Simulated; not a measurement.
BN:

```
CELL_PARAMETERS angstrom
1.25112 0.72234 3.37293
-1.25112 0.72234 3.37293
0.00000 -1.44467 3.37293
ATOMIC_POSITIONS crystal
N 0.66724 0.66724 0.66724
B 0.00033 0.00033 0.00033
```

The cell is a database's computed one.

* Program: an electronic-structure code
* Task: relaxation of cell and atoms
* Functional: HSE06
* Potentials or basis: built-in PAW
* Cutoff: 420 eV (not typed: the program's choice for these potentials)
* k mesh: 6 × 6 × 6
* Occupations: fermi-dirac, width 0.05 eV
* Spin: no spin polarisation

At the start: volume 9.14 Å³/atom.

Q: How do energy, volume and symmetry change on relaxing?

A: It ends after 20 steps and the volume is 10.75 Å³/atom (+17.6 %); space group R3m (No. 160, to 0.05 Å).

Step by step:
| step | energy change (eV) | largest force (eV/Å) | volume (Å³) |
| --- | --- | --- | --- |
| 1 | 0.0000 | 0.0062 | 18.29 |
| 2 | -0.0042 | 0.0074 | 18.81 |
| 3 | -0.0043 | 0.0055 | 19.20 |
| 4 | -0.0096 | 0.0054 | 19.20 |
| 5 | -0.0098 | 0.0039 | 19.66 |
| 6 | -0.0087 | 0.0043 | 20.06 |
| 7 | -0.0129 | 0.0041 | 20.06 |
| 8 | -0.0123 | 0.0002 | 20.42 |
| 9 | -0.0117 | 0.0009 | 20.61 |
| 10 | -0.0138 | 0.0009 | 20.61 |
| 11 | -0.0132 | 0.0007 | 20.89 |
| 12 | -0.0129 | 0.0004 | 20.98 |
| 13 | -0.0143 | 0.0007 | 20.98 |
| 14 | -0.0139 | 0.0001 | 21.16 |
| 15 | -0.0137 | 0.0001 | 21.23 |
| 16 | -0.0144 | 0.0001 | 21.23 |
| 17 | -0.0139 | 0.0001 | 21.38 |
| 18 | -0.0145 | 0.0002 | 21.38 |
| 19 | -0.0142 | 0.0001 | 21.51 |
| 20 | -0.0146 | 0.0000 | 21.51 |

Final structure:
```
N B
1.0
     1.24767    0.72034    3.98799
    -1.24767    0.72034    3.98799
     0.00000   -1.44069    3.98799
N B
1 1
Cartesian
  0.0000 0.0000 7.9815
  0.0000 0.0000 0.0053
```

Caveat: the k mesh is coarse (spacing up to 0.49 Å⁻¹), so the values aren't converged, least of all with exact exchange; the volume moved by over 15 %; the plane-wave basis is chosen anew once the cell has moved, so the energies of steps on either side of that aren't comparable; the pressure holds a Pulay correction of +0.4 GPa for the finite cutoff; the PAW data sets come from PBE, with cores solved anew for the run's functional, which leaves a small shift of forces and pressure.

Time and hardware: a run of the HSE06 cell relaxation behind this (2 atoms in its input) needed 2.1 min (wall time) on 2 threads of Arm Neoverse V2, with a peak memory of 0.74 GiB. Command: `dft run input.yaml --threads 2 --pin off --max-ram 5632MiB --backend cpu --events-out ev --progress --plain --runs-dir out`. The host was shared, so the time is rough. The program was a development build.
